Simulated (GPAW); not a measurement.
Runs of GPAW 26.7.0 on PbSe (Clausthalite). Symmetry: Fm-3m, No. 225, cubic system. Conventional cell: a = 6.121 Å, b = 6.121 Å, c = 6.121 Å, α = 90.00°, β = 90.00°, γ = 90.00°. Pb (site symmetry m-3m) has 6 Se at 3.06 Å as nearest neighbours. Se (site symmetry m-3m) has 6 Pb at 3.06 Å as nearest neighbours. 

```csv
task,level,potentials or basis,cell,k mesh,cutoff (eV),eigensolver,maxiter,optimizer,fmax,max steps,mesh quality,gap on the mesh (eV),pressure (GPa)
relaxation of cell and atoms,BLYP,"PAW data sets generated in the run's folder for this functional, pw",relaxed,8 × 8 × 8,600,davidson,150,BFGS,0.02 eV/Å,100,not flagged,(a),0.0
band structure,BLYP,"PAW data sets generated in the run's folder for this functional, pw",as given,8 × 8 × 8,600,davidson,150,-,-,-,not flagged,0.37,5.7
band structure,r2SCAN,"GPAW PAW data sets (gpaw-data 1.2.1), pw",as given,8 × 8 × 8,600,-,150,-,-,-,not flagged,0.53,(b)
band structure,LDA,"PAW data sets generated in the run's folder for this functional, pw",as given,6 × 6 × 6,600,-,150,-,-,-,not flagged,0.14,-2.4
```

Alike in all rows: no spin polarisation; smearing fermi-dirac 0.05 eV.

Q: Estimate the missing entries.

A: (a) 0.65; (b) 1.3.

Caveats: spin-orbit coupling is left out, which as a rule narrows the gap of such compounds by several tenths of an eV; the real-space grid changes only in steps as the cell moves (some runs); the PAW data sets were made with another functional, which shifts forces and pressure a little (some runs).

A k mesh can miss the band edges, and the runs leave out spin-orbit coupling on Pb, Se.

Runs at the PBE level aren't shown here.

Wall-clock times with 2 atoms in the input: LDA band structure, 46 s; BLYP band structure, 60 s; BLYP cell relaxation, 69 s; r2SCAN band structure, 2.3 min. They ran on one thread of Arm Neoverse V2. This isn't a like-for-like benchmark. The hosts were shared, so the times are rough.
